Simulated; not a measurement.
Input and command of a calculation (plane waves; scalar-relativistic PAW potentials unless the input names others):

```yaml
crystal:
  lattice:
    - [5.505073622, 0.0, 0.0]
    - [0.0, -5.505073622, 0.0]
    - [0.0, 0.0, -5.505073622]
  atoms:
    - { symbol: Ga, position: [0.0, 0.0, 0.0] }
    - { symbol: Ga, position: [0.5, 0.5, 0.0] }
    - { symbol: Ga, position: [0.5, 0.0, 0.5] }
    - { symbol: Ga, position: [0.0, 0.5, 0.5] }
    - { symbol: P, position: [0.7290247939, 0.7709752061, 0.7709752061] }
    - { symbol: P, position: [0.25, 0.25, 0.75] }
    - { symbol: P, position: [0.25, 0.75, 0.25] }
    - { symbol: P, position: [0.75, 0.25, 0.25] }
basis:
  ecutwfc: 420
kpoints:
  mp_grid: { grid: [6, 6, 6] }
hamiltonian:
  xc: pbe
scf:
  occupations: { method: gaussian, width: 0.05 }
  max_iter: 5
output:
  forces: true
  eigenvalues: true
  stress: true
```

```bash
dft run input.yaml --threads 1 --pin off --max-ram 2560MiB --backend cpu --events-out ev --progress --plain --runs-dir out
```

Abridged log:
```
Basis set: ecut = 420 eV, 3239 PW (Γ), exchange–correlation on 80×80×80 points (8 copies of the dense FFT grid, shifted against one another)
Bands: 44, of which v1, the nominal top of the filled ones, is band 36 counted from 1 (35 counted from 0)
Symmetry: 6 space group operations
k-points: 32 of 216 (time reversal used)
SCF iter   1: F=—  HF=-18158.058244 eV  |F-HF|=—  |Δ(HF+E_count)|=         —  Δρ=1.49e-3  dr2=5.94e-3  ethr=1.77e-3  ⟨swp⟩=8.2  Hψ=6210  notcnv=0
SCF iter   2: F=—  HF=-18158.050541 eV  |F-HF|=—  |Δ(HF+E_count)|=   7.70e-3  Δρ=1.10e-3  dr2=1.96e-3  ethr=8.25e-6  ⟨swp⟩=3.0  Hψ=3040  notcnv=0  defer=33
SCF iter   3: F=—  HF=-18158.050270 eV  |F-HF|=—  |Δ(HF+E_count)|=   2.71e-4  Δρ=4.66e-4  dr2=6.09e-4  ethr=2.72e-6  ⟨swp⟩=5.8  Hψ=6999  notcnv=0
automatic band count: iteration 3 solves 43 bands in place of 44: the levels show a gap, and the empty bands left out lie too high to hold charge; the band table lists the bands solved (type scf.n_extra_bands for more)
SCF iter   4: F=—  HF=-18158.050442 eV  |F-HF|=—  |Δ(HF+E_count)|=   1.72e-4  Δρ=2.29e-4  dr2=1.70e-4  ethr=8.46e-7  ⟨swp⟩=4.1  Hψ=6300  notcnv=0
SCF iter   5: F=—  HF=-18158.050492 eV  |F-HF|=—  |Δ(HF+E_count)|=   5.09e-5  Δρ=1.19e-4  dr2=2.00e-5  ethr=2.37e-7  ⟨swp⟩=7.4  Hψ=7374  notcnv=0
automatic band count: iteration 5 solves 44 bands in place of 43: the SCF can't look for a level among the bands left out, or has no iteration left to take one in, so it keeps every band
```

Question: Find the fault.

Answer: The fault is too few SCF iterations (scf.max_iter: not typed → 5, the first being the value of the sound run). Setting it back cures it. The log, from which this was withheld above, says: «Error: did not converge after 5 iterations: dr2 = 2.00e-5 (threshold 1.00e-7), under the density mixer `msr1`, which `scf.mixing.algorithm: auto` chose by the deck's other keys (type `scf.mixing.algorithm: msr1` to keep it); raise `scf.max_iter`, which need not help a stalled SCF, or adjust the mixing (`scf.mixing`) or, under a smearing, its width (`scf.occupations.width` …» The run stopped without converging. A reference run from the same start on usual settings converged with pressure 0.35 GPa, largest force 1.711 eV/Å, gap on the mesh 1.29 eV.

The run took 35 s on 1 thread of Intel(R) Xeon(R) Platinum 8259CL CPU @ 2.50GHz (Skylake/Cascade Lake) (shared host), peak memory 0.52 GiB.